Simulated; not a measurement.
Calculated gradients around a point defect for SiC with Mn replacing C

Defect: Mn replacing C, cell charge -1, 54 atoms; a supercell of SiC (zinc blende type, F-43m) built from a COD entry, with the ions relaxed around the defect (PBE).

```cif
data_MnSi27C26
_symmetry_space_group_name_H-M 'F-43m'
_symmetry_Int_Tables_number 216
_cell_length_a 13.0740
_cell_length_b 13.0740
_cell_length_c 13.0740
_cell_angle_alpha 90.000
_cell_angle_beta 90.000
_cell_angle_gamma 90.000
loop_
_atom_site_label
_atom_site_type_symbol
_atom_site_symmetry_multiplicity
_atom_site_Wyckoff_symbol
_atom_site_fract_x
_atom_site_fract_y
_atom_site_fract_z
Si1 Si 16 e 0.4075 0.0925 0.4075
Si3 Si 24 g 0.7500 0.0833 0.7500
Si5 Si 48 h 0.7498 0.9167 0.5833
Si14 Si 4 d 0.7500 0.7500 0.7500
Si18 Si 16 e 0.0834 0.5834 0.9166
Mn Mn 4 a 0.5000 0.0000 0.5000
C29 C 48 h 0.6694 0.9992 0.6694
C32 C 16 e 0.8334 0.8334 0.6666
C36 C 16 e 0.1668 0.6668 0.8332
C42 C 24 f 0.0000 0.6668 0.0000
```

One atom of each set is listed; the run and its k-mesh use a cell of 54 atoms with edges of 9.24, 9.24, 9.24 Å.

Level of theory: DFT, PBE, plane waves and PAW, scalar-relativistic, collinear spin, 420 eV cutoff, Γ-centred 3×3×3 k-points, Fermi–Dirac smearing 0.01 eV, cell charge -1. Start moments as typed (μB): 4 on each Mn, none on the rest.

V_zz is the principal component of the electric field gradient with the largest magnitude, η = (V_xx − V_yy)/V_zz and C_Q = eQV_zz/h.

Moments used: Q(55Mn) = 330.0 mb. A dash for C_Q marks nuclei without such a moment.

Q: What gradients do the nuclei at and around the defect feel?

A: The start moments die out, and the cell ends without spin.

```csv
site,atoms alike,distance (Å),V_zz (10²¹ V/m²),η,C_Q (MHz)
Mn,1,0.00,0.00,–,0
Si1,4,2.09,-3.69,0.00,–
C29,12,3.13,0.47,0.73,–
Si5,12,3.61,-0.30,0.93,–
C42,6,4.36,-0.075,0.28,–
Si3,6,4.75,-0.92,0.46,–
C36,4,5.34,0.024,0.00,–
Si14,1,5.66,0.00,–,–
```

The nearest sites are listed, then the nearest (where missing) and the farthest of each element: 8 of 10 sites, with |V_zz| up to 0.091 on the others.

In the pure host every site is cubic and has no gradient, so all of these come from the defect and its images; values under about 0.05 can also be noise of the relaxation.

The impurity has 4 Si at 2.09 Å; also 12 C at 3.13 Å.

The defect repeats with the cell of 54 atoms, so it feels its images. Si3, C36 and Si14 lie about as near to a second image as to the first, so V_zz and η there (zeros too) aren't those beside a lone defect. The relaxation keeps the site symmetry -43m of the start, so the impurity can't leave its site; a start off the site could end lower. A uniform background compensates the cell's charge. With a gap of 0.5 eV on this mesh, small gradients can still move by 0.1 × 10²¹ V/m² or more as the k-mesh gets denser. The cell keeps the host's lattice, and with the defect in it the PBE pressure is 7 GPa (in a charged cell this depends on the convention for the mean potential).  Where η is near 1 the sign of V_zz means little.

A run of the calculation behind this (54 atoms in its input) took 3.1 min (wall time) on 4 threads of Arm Neoverse V1, with a peak memory of 2.6 GiB. Launch command: `dft run input.yaml --threads 4 --pin off --max-ram 8192MiB --backend cpu --events-out ev --progress --plain --runs-dir out`. The machine was shared, so the time is rough. The program was a development build.
